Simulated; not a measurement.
**CuPd: moving Cu off its site**

CuPd, Pm-3m, a = 2.988 Å (as given, not relaxed at this level: -1.4 GPa). The structure is a COD entry; whether it is the stable form wasn't checked. The program: r2SCAN, PAW, 500 eV, Γ-centred 16×16×16 mesh on 2 atoms, Gaussian smearing 0.15 eV; no spin polarisation.

```yaml
crystal:
  lattice:
    - [2.98800, 0.00000, 0.00000]
    - [0.00000, 2.98800, 0.00000]
    - [0.00000, 0.00000, 2.98800]
  atoms:
    - { symbol: Cu, position: [0.00000, 0.00000, 0.00000] }
    - { symbol: Pd, position: [0.50000, 0.50000, 0.50000] }
```

Atom 1 (Cu) moves by x along the unit vector (-0.577, -0.577, -0.577), with its periodic images; all else is held. y is the free energy of the cell over the start, F the force along the path summed over the moved atoms. Symmetry makes y even in x.

```tsv
x (Å)	y (meV)	F (eV/Å)
-0.5000	1120.2	5.92
-0.2500	218.4	1.89
0.0000	0.0	0.00
0.0625	12.7	-0.41
0.1250	51.4	-0.84
0.1875	118.5	-1.32
0.3125	357.8	-2.59
0.3750	?	?
0.4375	794.7	-4.55
```

Fit y = c2 x² + c4 x⁴ to the energies of the other rows, give the force constant, and predict energy and force of the missing row.

Least squares on the rows shown. y = 3144.6 x² + 5324.8 x⁴. The force constant is 2 c2 = 6.29 eV/Å² (for all images moving together, not for a lone atom). With two atoms in a cubic cell this is the optical mode at Γ (in a metal it hangs on mesh and smearing): ω = 521.5 √(2 c2/μ) = 207 cm⁻¹ for μ = 39.79 u. The force −dy/dx at the missing row is -3.48 eV/Å (computed -3.46). At x = 0.3750 the fit asked for gives 547.5 meV. The run gave 545.9 meV, so the fit is 1.6 meV too high, within twice the rms miss on the fitted rows (1.2 meV).

Time and hardware: 9 of the runs behind this (r2SCAN single point; inputs of 2 atoms) took 15 to 67 s of wall time each (median 51 s), on one thread of Arm Neoverse V2. Launch command: `dft run input.yaml --threads 1 --pin off --max-ram 2560MiB --backend cpu --events-out ev --progress --plain --runs-dir out`. The hosts were shared, and the program was a development build.
